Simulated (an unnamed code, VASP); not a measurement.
# Two plane-wave programs on V

The input INCAR:

```
PREC     = Accurate       # precision mode
ENCUT    = 600            # plane-wave cutoff, eV
EDIFF    = 1E-6           # SCF threshold, eV
ISMEAR   = 0              # smearing method
SIGMA    = 0.1            # smearing width, eV
LREAL    = F              # projectors in reciprocal space
LASPH    = T              # aspherical terms in the spheres
NELM     = 100            # most SCF steps
ALGO     = Normal         # electronic algorithm
ISIF     = 3              # what is computed and relaxed
LWAVE    = F              # write WAVECAR
LCHARG   = F              # write CHGCAR
GGA      = PE             # functional
IBRION   = 2              # ionic algorithm
NSW      = 90             # ionic steps
EDIFFG   = -0.0325        # ionic threshold
```

KPOINTS

```
regular mesh
0
Gamma
  8 8 8
```

The input POSCAR:

```
V
1.0
    0.0000000000      1.9724163618      1.9724163618
    1.9724163618      0.0000000000      1.9724163618
    1.9724163618      1.9724163618      0.0000000000
V
1
Direct
    0.0000000000      0.0000000000      0.0000000000
```

Input for the unnamed code:

```yaml
crystal:
  lattice:
    - [0.0, 1.9724163618, 1.9724163618]
    - [1.9724163618, 0.0, 1.9724163618]
    - [1.9724163618, 1.9724163618, 0.0]
  atoms:
    - { symbol: V, position: [0.0, 0.0, 0.0] }
basis:
  ecutwfc: 420
kpoints:
  mp_grid: { grid: [8, 8, 8] }
hamiltonian:
  xc: pbe
scf:
  occupations: { method: gaussian, width: 0.1 }
output:
  forces: true
  stress: true
  eigenvalues: true
relax:
  adjacent_minimum: "off"
  f_tol: 0.0325
  max_steps: 70
  cell: { stress_tol: 0.24 }
```

Alike in both runs: task relaxation of cell and atoms; functional PBE; k mesh 8 × 8 × 8; occupations gaussian, width 0.1 eV; no spin polarisation.

```csv
,VASP,unnamed code
version,VASP 6.6.1,unnamed code
potentials or method,"VASP PAW PBE potentials, release 64 (V_sv)","scalar-relativistic, plane waves, PAW"
plane-wave cutoff (eV),600,420
valence electrons in the cell,13,13
```

|  | VASP | unnamed code | unnamed code less VASP |
| --- | --- | --- | --- |
| gap on the k mesh at the Fermi level, each at its own relaxed structure (eV) | none | none | - |
| relaxed volume (Å³/atom) | 13.97 | 13.94 | -0.028 |
| relaxed cell length with the largest relative difference (Å) | 2.703 | 2.701 | -0.0018 |
| energy change over the relaxation (meV/atom) | -66 | -67 | -0.9 |

A gap of «none» marks a metal or a gap that the smearing closes.

Run times:

|  | unnamed code | VASP |
| --- | --- | --- |
| wall time | 1.6 s | not given |
| run on | 2 threads | 1 core |
| processor | Arm Neoverse V1 | Intel Xeon Platinum 8259CL (Skylake/Cascade Lake) |
| launch command | `dft run input.yaml --threads 2 --pin off --max-ram 5120MiB --backend cpu --events-out ev --progress --plain --runs-dir out` | `mpirun -np 1 vasp_std > vasp.out` |

Each run was timed once on a host shared with other jobs, which can slow it. The unnamed code's time covers its whole relaxation, of 5 steps. The unnamed code was a development build. These times show the scale of the cost.
